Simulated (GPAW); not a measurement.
The system is SnPt3.

```
CELL_PARAMETERS angstrom
4.00000 0.00000 0.00000
0.00000 4.00000 0.00000
0.00000 0.00000 4.00000
ATOMIC_POSITIONS crystal
Pt 0.50000 0.50000 0.00000
Pt 0.50000 0.00000 0.50000
Pt 0.00000 0.50000 0.50000
Sn 0.00000 0.00000 0.00000
```

```yaml
Program: GPAW 26.7.0
Task: relaxation of cell and atoms
Functional: PBEsol
Dispersion: D3
Potentials_or_basis: PAW data sets generated in the run's folder for this functional
Cutoff: 600 eV
Basis: pw
k_mesh: 6 × 6 × 6
Occupations: fermi-dirac, width 0.05 eV
Spin: no spin polarisation
```

At the start: pressure -5.9 GPa; volume 16.00 Å³/atom.

Problem. Where does the relaxation end?

Solution. Over 4 steps the energy falls by 7.7 meV/atom and the volume is 15.59 Å³/atom (-2.6 %); space group Pm-3m (No. 221, to 0.05 Å).

Step by step:
| step | energy change (eV) | largest force (eV/Å) | pressure (GPa) | volume (Å³) |
| --- | --- | --- | --- | --- |
| 1 | 0.0000 | 0.0000 | -5.92 | 64.00 |
| 2 | -0.0132 | 0.0000 | -4.55 | 63.60 |
| 3 | -0.0309 | 0.0000 | 0.23 | 62.31 |
| 4 | -0.0310 | 0.0000 | -0.01 | 62.37 |

Final structure:
```
CELL_PARAMETERS angstrom
3.96571 0.00000 0.00000
0.00000 3.96571 0.00000
0.00000 0.00000 3.96571
ATOMIC_POSITIONS crystal
Pt 0.50000 0.50000 0.00000
Pt 0.50000 0.00000 0.50000
Pt 0.00000 0.50000 0.50000
Sn 0.00000 0.00000 0.00000
```

Caveat: the real-space grid changes only in steps as the cell moves; pairwise dispersion overbinds metals, which lowers pressure and volume.

Run time: the PBEsol+D3 cell relaxation behind this (4 atoms in its input) took 74 s on one thread of AMD EPYC 9R45 (Zen 5). The host was shared, so the time is rough.
